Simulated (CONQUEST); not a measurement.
Crystal: SiC (Moissanite 3C).

```
Si C
1.0
     3.08157    0.00000    0.00000
     0.00000    3.08157    0.00000
     0.00000    0.00000    4.35800
Si C
2 2
Direct
  0.00000 0.00000 0.00000
  0.50000 0.50000 0.50000
  0.00000 0.50000 0.25000
  0.50000 0.00000 0.75000
```

Base run:

| Item | Value |
| --- | --- |
| Program | CONQUEST 1.3 |
| Functional | PBE |
| Potentials or basis | PseudoDojo NC PBE, SZP, grid cutoff 120 Ha |
| k mesh | 9 × 9 × 6 |
| Occupations | fermi-dirac, width 0.05 eV |
| Spin | no spin polarisation |

Its results: band gap on the k mesh 1.47 eV; pressure 12.4 GPa.

**Question.** The run is repeated on the same cell with these changes: potentials or basis from PseudoDojo NC PBE, SZP, grid cutoff 120 Ha to PseudoDojo NC PBE, DZP, grid cutoff 120 Ha. What comes out?

**Answer.** Band gap on the k mesh 1.32 eV; pressure 5.8 GPa.

Caveats: an odd mesh through Γ misses points on the zone boundary, where band edges often lie; the basis of atomic orbitals isn't converged, which shifts pressures, moduli and gaps; the run breaks the cell's symmetry a little; the atomic basis is small (some runs).

Of two timed runs behind this (PBE single point), the shorter took 26 s of wall time and the longer 47 s, on one thread of AMD EPYC 9R45 (Zen 5). Launch command of the longer: `Conquest`. The hosts were shared with other jobs, which can slow a run.
